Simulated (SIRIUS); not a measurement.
# SnP (Fm-3m) in SIRIUS: equation of state, part 4 of 4

SIRIUS 7.12.0.

### 7 Equation of state, PBE, 22.76 Å³/atom (volume scaled by 1.06)

The input, sirius.json:

```json
{
  "control": {
    "processing_unit": "cpu",
    "std_evp_solver_name": "lapack",
    "gen_evp_solver_name": "lapack",
    "verbosity": 2,
    "print_forces": false,
    "ortho_rf": true,
    "use_second_variation": true,
    "rmt_max": 3.0,
    "num_bands_to_print": 24,
    "save_wf": true
  },
  "parameters": {
    "electronic_structure_method": "full_potential_lapwlo",
    "xc_functionals": ["XC_GGA_X_PBE", "XC_GGA_C_PBE"],
    "core_relativity": "dirac",
    "valence_relativity": "iora",
    "num_fv_states": 25,
    "smearing": "fermi_dirac",
    "smearing_width": 0.0018374661,
    "pw_cutoff": 20,
    "gk_cutoff": 3.41,
    "lmax_apw": 10,
    "lmax_rho": 8,
    "lmax_pot": 8,
    "num_mag_dims": 0,
    "auto_rmt": 0,
    "ngridk": [8, 8, 8],
    "shiftk": [0, 0, 0],
    "num_dft_iter": 80,
    "energy_tol": 1e-07,
    "density_tol": 1e-05,
    "use_symmetry": true
  },
  "settings": {"tol_ne": 1e-10},
  "iterative_solver": {"type": "exact"},
  "mixer": {"type": "anderson", "beta": 0.5, "max_history": 8},
  "unit_cell": {
    "lattice_vectors": [[0.0, 5.3551946666, 5.3551946666], [5.3551946666, 0.0, 5.3551946666], [5.3551946666, 5.3551946666, 0.0]],
    "atom_types": ["P", "Sn"],
    "atom_files": {"P": "P.json", "Sn": "Sn.json"},
    "atoms": {"P": [[0.0, 0.0, 0.0]], "Sn": [[0.5, 0.5, 0.5]]}
  }
}
```

The input, P.json:

```json
{
  "name": "phosphorus",
  "symbol": "P",
  "number": 15,
  "mass": 30.973762,
  "rmin": 1e-06,
  "rmt": 2.29,
  "nrmt": 800,
  "rinf": 15.16,
  "core": "1s",
  "valence": [
    {"basis": [{"enu": 0.0, "dme": 0, "n": 0, "auto": 0}, {"enu": 0.0, "dme": 1, "n": 0, "auto": 0}]},
    {"l": 0, "n": 1, "basis": [{"enu": -0.0045, "dme": 0, "n": 0, "auto": 0}]},
    {"l": 1, "n": 2, "basis": [{"enu": 0.1, "dme": 0, "n": 0, "auto": 0}]},
    {"l": 2, "n": 3, "basis": [{"enu": 0.1, "dme": 0, "n": 0, "auto": 0}]},
    {"l": 3, "n": 4, "basis": [{"enu": 0.1, "dme": 0, "n": 0, "auto": 0}]}
  ],
  "lo": [
    {
      "l": 0,
      "basis": [{"enu": -0.0045, "dme": 0, "n": 0, "auto": 0}, {"enu": -0.0045, "dme": 1, "n": 0, "auto": 0}]
    },
    {
      "l": 0,
      "basis": [{"enu": -0.0045, "dme": 1, "n": 0, "auto": 0}, {"enu": -0.0045, "dme": 2, "n": 0, "auto": 0}]
    },
    {
      "l": 0,
      "basis": [{"enu": -6.0506, "dme": 0, "n": 2, "auto": 1}, {"enu": -6.0506, "dme": 1, "n": 2, "auto": 1}]
    },
    {
      "l": 0,
      "basis": [{"enu": -0.0045, "dme": 0, "n": 0, "auto": 0}, {"enu": 2.2838, "dme": 0, "n": 0, "auto": 0}]
    },
    {"l": 1, "basis": [{"enu": 0.1, "dme": 0, "n": 0, "auto": 0}, {"enu": 0.1, "dme": 1, "n": 0, "auto": 0}]},
    {
      "l": 1,
      "basis": [{"enu": -4.2688, "dme": 0, "n": 2, "auto": 1}, {"enu": -4.2688, "dme": 1, "n": 2, "auto": 1}]
    },
    {"l": 1, "basis": [{"enu": -4.2688, "dme": 1, "n": 2, "auto": 1}, {"enu": 0.1, "dme": 0, "n": 0, "auto": 0}]},
    {"l": 1, "basis": [{"enu": 0.1, "dme": 0, "n": 0, "auto": 0}, {"enu": 3.6087, "dme": 0, "n": 0, "auto": 0}]},
    {"l": 2, "basis": [{"enu": 0.1, "dme": 0, "n": 0, "auto": 0}, {"enu": 0.1, "dme": 1, "n": 0, "auto": 0}]},
    {"l": 2, "basis": [{"enu": 0.1, "dme": 1, "n": 0, "auto": 0}, {"enu": 0.1, "dme": 2, "n": 0, "auto": 0}]},
    {"l": 2, "basis": [{"enu": 0.1, "dme": 0, "n": 0, "auto": 0}, {"enu": 3.0748, "dme": 0, "n": 0, "auto": 0}]},
    {"l": 3, "basis": [{"enu": 0.1, "dme": 0, "n": 0, "auto": 0}, {"enu": 0.1, "dme": 1, "n": 0, "auto": 0}]}
  ],
  "free_atom": [... radial grid and density of the free atom, the start of the SCF ...]
}
```

The input, Sn.json:

```json
{
  "name": "tin",
  "symbol": "Sn",
  "number": 50,
  "mass": 118.71,
  "rmin": 1e-06,
  "rmt": 2.54,
  "nrmt": 800,
  "rinf": 17.22,
  "core": "1s2s2p3s3p3d",
  "valence": [
    {"basis": [{"enu": 0.0, "dme": 0, "n": 0, "auto": 0}, {"enu": 0.0, "dme": 1, "n": 0, "auto": 0}]},
    {"l": 0, "n": 1, "basis": [{"enu": 0.023, "dme": 0, "n": 0, "auto": 0}]},
    {"l": 1, "n": 2, "basis": [{"enu": 0.1, "dme": 0, "n": 0, "auto": 0}]},
    {"l": 2, "n": 3, "basis": [{"enu": 0.1, "dme": 0, "n": 0, "auto": 0}]},
    {"l": 3, "n": 4, "basis": [{"enu": 0.1, "dme": 0, "n": 0, "auto": 0}]}
  ],
  "lo": [
    {"l": 0, "basis": [{"enu": 0.023, "dme": 0, "n": 0, "auto": 0}, {"enu": 0.023, "dme": 1, "n": 0, "auto": 0}]},
    {
      "l": 0,
      "basis": [{"enu": -4.6545, "dme": 0, "n": 4, "auto": 1}, {"enu": -4.6545, "dme": 1, "n": 4, "auto": 1}]
    },
    {
      "l": 0,
      "basis": [{"enu": -4.6545, "dme": 1, "n": 4, "auto": 1}, {"enu": 0.023, "dme": 0, "n": 0, "auto": 0}]
    },
    {"l": 0, "basis": [{"enu": 0.023, "dme": 0, "n": 0, "auto": 0}, {"enu": 2.503, "dme": 0, "n": 0, "auto": 0}]},
    {"l": 1, "basis": [{"enu": 0.1, "dme": 0, "n": 0, "auto": 0}, {"enu": 0.1, "dme": 1, "n": 0, "auto": 0}]},
    {
      "l": 1,
      "basis": [{"enu": -3.0443, "dme": 0, "n": 4, "auto": 1}, {"enu": -3.0443, "dme": 1, "n": 4, "auto": 1}]
    },
    {"l": 1, "basis": [{"enu": -3.0443, "dme": 1, "n": 4, "auto": 1}, {"enu": 0.1, "dme": 0, "n": 0, "auto": 0}]},
    {"l": 1, "basis": [{"enu": 0.1, "dme": 0, "n": 0, "auto": 0}, {"enu": 2.952, "dme": 0, "n": 0, "auto": 0}]},
    {"l": 2, "basis": [{"enu": 0.1, "dme": 0, "n": 0, "auto": 0}, {"enu": 0.1, "dme": 1, "n": 0, "auto": 0}]},
    {
      "l": 2,
      "basis": [{"enu": -0.7116, "dme": 0, "n": 4, "auto": 1}, {"enu": -0.7116, "dme": 1, "n": 4, "auto": 1}]
    },
    {"l": 2, "basis": [{"enu": -0.7116, "dme": 1, "n": 4, "auto": 1}, {"enu": 0.1, "dme": 0, "n": 0, "auto": 0}]},
    {"l": 2, "basis": [{"enu": 0.1, "dme": 0, "n": 0, "auto": 0}, {"enu": 3.324, "dme": 0, "n": 0, "auto": 0}]},
    {"l": 3, "basis": [{"enu": 0.1, "dme": 0, "n": 0, "auto": 0}, {"enu": 0.1, "dme": 1, "n": 0, "auto": 0}]},
    {"l": 3, "basis": [{"enu": 0.1, "dme": 0, "n": 0, "auto": 0}, {"enu": 2.797, "dme": 0, "n": 0, "auto": 0}]}
  ],
  "free_atom": [... radial grid and density of the free atom, the start of the SCF ...]
}
```

The input, sirius_start.json:

```json
{
  "control": {
    "processing_unit": "cpu",
    "std_evp_solver_name": "lapack",
    "gen_evp_solver_name": "lapack",
    "verbosity": 1,
    "print_forces": false,
    "ortho_rf": true,
    "use_second_variation": true,
    "rmt_max": 3.0,
    "num_bands_to_print": 24,
    "save_wf": false
  },
  "parameters": {
    "electronic_structure_method": "full_potential_lapwlo",
    "xc_functionals": ["XC_LDA_X", "XC_LDA_C_PW"],
    "core_relativity": "dirac",
    "valence_relativity": "iora",
    "num_fv_states": 25,
    "smearing": "fermi_dirac",
    "smearing_width": 0.0055123983,
    "pw_cutoff": 20,
    "gk_cutoff": 2.72,
    "lmax_apw": 10,
    "lmax_rho": 8,
    "lmax_pot": 8,
    "num_mag_dims": 0,
    "auto_rmt": 0,
    "ngridk": [3, 3, 3],
    "shiftk": [0, 0, 0],
    "num_dft_iter": 30,
    "energy_tol": 0.01,
    "density_tol": 0.05,
    "use_symmetry": true
  },
  "settings": {"tol_ne": 1e-10},
  "iterative_solver": {"type": "exact"},
  "mixer": {"type": "anderson", "beta": 0.5, "max_history": 8},
  "unit_cell": {
    "lattice_vectors": [[0.0, 5.3551946666, 5.3551946666], [5.3551946666, 0.0, 5.3551946666], [5.3551946666, 5.3551946666, 0.0]],
    "atom_types": ["P", "Sn"],
    "atom_files": {"P": "P.json", "Sn": "Sn.json"},
    "atoms": {"P": [[0.0, 0.0, 0.0]], "Sn": [[0.5, 0.5, 0.5]]}
  }
}
```

Command:

```sh
OMP_NUM_THREADS=1 sirius.scf --input=sirius_start.json --output=start.json
OMP_NUM_THREADS=1 sirius.scf --input=sirius.json --output=output.json --task=1
```

Wall time 40 s (1 thread of Arm Neoverse V2, shared host); peak memory 0.44 GiB.

The run converged. Its results:

* Free energy: -177450.4893 eV
* Band gap on the k mesh: none (metal or under the smearing width)
* All electrons inside the program's atomic spheres: Sn 47.89; P 13.48 (radii P 2.29, Sn 2.54 bohr)

### 8 Equation of state, PBE

This step only gathers the single runs of the series.

What came out:

```
Equilibrium volume                      : 21.85 Å³/atom
Bulk modulus                            : 71 GPa
Pressure derivative of the bulk modulus : 5.1
```

Energy against volume, from the lowest point:
| volume (Å³/atom) | energy (meV/atom) |
| --- | --- |
| 20.181 | 33.37 |
| 20.611 | 17.68 |
| 21.040 | 7.15 |
| 21.470 | 1.76 |
| 21.899 | 0.00 |
| 22.328 | 2.28 |
| 22.758 | 7.79 |
